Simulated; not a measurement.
**ScAl₂ (Fd-3m) under several functionals**

Plane-wave DFT with scalar-relativistic PAW potentials. The same structure was relaxed (cell and atoms, symmetry kept) in separate runs at each level. Whether it is the stable form of this composition wasn't checked. No spin polarisation.

```tsv
level	cutoff (eV)	k mesh	V (Å³/atom)	a (Å)	B0 (GPa)
PBE+D3(BJ)	420	8×8×8	17.500	7.489	–
PBEsol	420	8×8×8	17.767	7.527	92
r2SCAN	500	8×8×8	17.970	7.555	95
PBE	420	8×8×8	18.194	7.587	88
```

**Question.** Where does LDA (420 eV, k mesh 8×8×8) fall?

**Answer.** V (Å³/atom) 17.242, a (Å) 7.452. Its volume is the smallest of the set. The usual order of volumes, LDA < PBEsol < PBE, holds here (17.242, 17.767, 18.194 Å³/atom). As a rule LDA overbinds; PBEsol, built on the gradient expansion of slowly varying densities, lies between LDA and PBE; PBE's stronger gradient term for exchange weakens bonds. Adding D3 to PBE changes the volume by -3.8 %; the term is attractive, so it pulls cells in. In metals the pairwise form ignores screening by the conduction electrons and often pulls in too far. r2SCAN lies 1.2 % under PBE in volume. B0 goes from 92.3 to 87.7 GPa as the volume grows by 2.4 %; on one curve with B' = 4.0 the volume alone, B ∝ V^(−B'), would give 83.8 GPa, and the rest of the difference is the functional's own stiffness.

Timing: 26 of the runs behind this (inputs of 6 atoms) took 1.4 to 22 s of wall time each (median 6.3 s), on 1 to 2 threads of various AMD EPYC, Arm Neoverse and Intel Xeon processors. The hosts were shared with other jobs. The program was a development build.
